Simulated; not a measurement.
Runs of the program on NbB2. Symmetry: P6/mmm, No. 191, hexagonal system. The conventional cell has a = 3.086 Å, b = 3.086 Å, c = 3.306 Å, α = 90.00°, β = 90.00°, γ = 120.00°. Nb (site symmetry 6/mmm) has 12 B at 2.43 Å as nearest neighbours. B (site symmetry -6m2) is surrounded by 3 B at 1.78 Å.

```tsv
level	U	gap on the mesh (eV)	pressure (GPa)
PBEsol+U	Nb d U = 6 eV	none	(b)
PBEsol+U	Nb d U = 2 eV	none	1.0
PBEsol+U	Nb d U = 4 eV	none	1.7
PBEsol	-	none	0.4
PBEsol+U	Nb d U = 8 eV	none	(a)
```

Alike in all rows: task density of states; potentials or basis all-electron LAPW, scalar-relativistic; no spin polarisation; cell as given; k mesh 10 × 10 × 8; cutoff (eV) 271; smearing fermi-dirac 0.05 eV; basis error allowed 0.002 eV/atom.

Problem. Fill in the values left out.

Solution. (a) 3.4; (b) 2.4.

Caveats: the density of states is complete only up to the lowest level of the last band computed; U is the effective U less J, on atomic orbitals that reach past the spheres (some runs); U without spin polarisation on a metal has little footing (some runs); the U is typed as a test and isn't derived for this compound (some runs).

A k mesh can miss the band edges, and the runs leave out spin-orbit coupling on Nb.

A gap of «none» marks a metal or a gap under the smearing width.

Time and hardware: 5 timed runs behind this (inputs of 3 atoms) needed 6 to 8.4 s of wall time each (median 8.2 s), on 2 threads of Arm Neoverse V2. Launch command: `dft run input.yaml --threads 2 --pin off --max-ram 8192MiB --backend cpu --events-out ev --progress --plain --runs-dir out`. The hosts were shared with other jobs. The program was a development build.
